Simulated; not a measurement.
# ZnO: energy above lowest point against volume scale

Free energy against uniform scaling of the volume at fixed shape and fractions; periodic cell, basis, potentials, k mesh and filling as listed. The results are calculated, by an electronic-structure code.

The cell before it is scaled or strained (space group P6_3/mmc, No. 194):
```
cell vectors (Å)
   3.2880     0.0000     0.0000
  -1.6440     2.8475     0.0000
   0.0000     0.0000     7.1304
atoms (fractions of the cell vectors)
Zn  0.00000  0.00000  0.75000
Zn  0.00000  0.00000  0.25000
O   0.33333  0.66667  0.25000
O   0.66667  0.33333  0.75000
```

Settings of every row: functional LDA; dispersion none; potentials PAW; wave cutoff 476.2 eV; density cutoff 1904.8 eV; k mesh 12x12x4; k shift 0x0x0; occupations fixed; smearing width 0 eV; spin none.

Limits: minimum outside the range; the cell comes from a prototype or a list of computed structures and needn't be the stable phase.

```
row  volume scale  V (Å³/atom)  energy above lowest point (meV/atom)
  1          0.92       15.355                                     0
  2        0.9467         15.8                                   5.7
  3        0.9733       16.244                                  19.1
  4             1        16.69                                     ?
  5        1.0267       17.135                                  64.2
  6        1.0533       17.579                                  94.2
  7          1.08       18.025                                 128.2
```

Question: what energy above lowest point should row 4 give?

Worked fit of energy above lowest point. Take u = (V_r/V)^(2/3) − 1 with V_r = 16.69 Å³ an atom, which is twice the finite (Eulerian) strain; such expansions in the strain, on which the Birch-Murnaghan equation of state is built, carry the rest volume and the bulk modulus. The shown rows have u = 0.05715, 0.03721, 0.01822, -0.01739, -0.03401, -0.05001. Least squares give energy above lowest point = 38.91 − 1278.3 × u + 10286 × u² + 2877 × u³ meV/atom; a parabola predicts inner rows, each left out in turn, worse (root mean square 0.15 against 0.083 meV/atom). All shown rows lie on it to the printed digit. The withheld row has u = 0, so the fit gives 38.91 − 1278.3 × (0) + 10286 × (0)² + 2877 × (0)³ = 38.9 meV/atom.

The calculation gave 38.9 meV/atom. The fit meets it to the printed digit.

Time and hardware: 7 timed runs behind this (inputs of 4 atoms) took 3.8 to 4.6 s of wall time each (median 4.5 s), on one thread of Arm Neoverse V1. The hosts were shared with other jobs. The program was a development build.
